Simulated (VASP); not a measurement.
In2Au:

```
Au In
1.0
     0.00000    3.25100    3.25100
     3.25100    0.00000    3.25100
     3.25100    3.25100    0.00000
Au In
1 2
Cartesian
  0.0000 0.0000 0.0000
  4.8765 4.8765 4.8765
  1.6255 1.6255 1.6255
```

```yaml
Program: VASP 6.6.1
Task: relaxation of cell and atoms
Functional: optB86b-vdW
Potentials_or_basis: VASP PAW PBE potentials, release 64 (Au, In_d)
Cutoff: 600 eV
k_mesh: 7 × 7 × 7
Occupations: fermi-dirac, width 0.05 eV
Spin: no spin polarisation
```

At the start: pressure 4.1 GPa; volume 22.91 Å³/atom.

Problem. How do energy, volume and symmetry change on relaxing?

Solution. Over 3 steps the energy falls by 18.0 meV/atom and the volume is 24.36 Å³/atom (+6.4 %); space group Fm-3m (No. 225, to 0.05 Å).

Step by step:
```csv
step,energy change (eV),largest force (eV/Å),pressure (GPa),volume (Å³)
1,0.0000,0.0000,4.14,68.72
2,-0.0470,0.0000,-1.34,74.78
3,-0.0541,0.0000,0.01,73.08
```

Final structure:
```xyz
3
Lattice="0.0000 3.3184 3.3184 3.3184 0.0000 3.3184 3.3184 3.3184 0.0000" Properties=species:S:1:pos:R:3 pbc="T T T"
Au    0.0000    0.0000    0.0000
In    4.9776    4.9776    4.9776
In    1.6592    1.6592    1.6592
```

Caveat: the PAW data sets were made with another functional, which shifts forces and pressure a little.

Timing: the optB86b-vdW cell relaxation behind this (3 atoms in its input) needed 4.6 min on one MPI rank of Intel Xeon 6975P-C (Granite Rapids). The command was `mpirun -np 1 vasp_std > vasp.out`. The host was shared, so the time is rough.
